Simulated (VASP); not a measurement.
Crystal: CaCl2.

```xyz
6
Lattice="6.4052 0.0000 0.0000 0.0000 6.4052 0.0000 0.0000 0.0000 4.1843" Properties=species:S:1:pos:R:3 pbc="T T T"
Ca    0.0000    0.0000    0.0000
Ca    3.2026    3.2026    2.0922
Cl    1.2605    5.1447    2.0922
Cl    1.9421    1.9421    0.0000
Cl    5.1447    1.2605    2.0922
Cl    4.4631    4.4631    0.0000
```

The cell comes from a database or a generator and needn't be the stable form of this composition.

```yaml
Program: VASP 6.6.1
Task: relaxation of cell and atoms
Functional: LDA
Potentials_or_basis: VASP PAW LDA potentials, release 64 (Ca_sv, Cl)
Cutoff: 600 eV
k_mesh: 3 × 3 × 5
Occupations: fermi-dirac, width 0.05 eV
Spin: no spin polarisation
```

At the start: pressure -2.7 GPa; volume 28.61 Å³/atom.

Q: Where does the relaxation end?

A: Over 11 steps the energy falls by 19.2 meV/atom and the volume is 26.50 Å³/atom (-7.4 %); space group P4_2/mnm (No. 136, to 0.05 Å).

Step by step:
```tsv
step	energy change (eV)	largest force (eV/Å)	pressure (GPa)	volume (Å³)
1	0.0000	0.0756	-2.71	171.67
2	-0.1135	0.0464	-0.18	159.91
3	-0.1139	0.0539	-0.04	159.33
4	-0.1138	0.0569	0.01	159.09
5	-0.1146	0.0340	0.03	158.95
6	-0.1145	0.0256	0.06	158.60
7	-0.1149	0.0052	0.05	158.79
8	-0.1149	0.0065	0.05	158.79
9	-0.1149	0.0143	0.05	158.84
10	-0.1149	0.0077	0.05	158.80
11	-0.1149	0.0040	0.00	159.01
```

Final structure:
```xyz
6
Lattice="6.2444 0.0000 0.0000 0.0000 6.2444 0.0000 0.0000 0.0000 4.0781" Properties=species:S:1:pos:R:3 pbc="T T T"
Ca    0.0000    0.0000    4.0781
Ca    3.1222    3.1222    2.0391
Cl    1.2305    5.0139    2.0391
Cl    1.8917    1.8917    0.0000
Cl    5.0139    1.2305    2.0391
Cl    4.3526    4.3526    0.0000
```

Run time: the LDA cell relaxation behind this (6 atoms in its input) needed 6.3 min of wall time on one MPI rank of AMD EPYC 7R43 (Zen 3). Command: `mpirun -np 1 vasp_std > vasp.out`. The host was shared, so the time is rough.
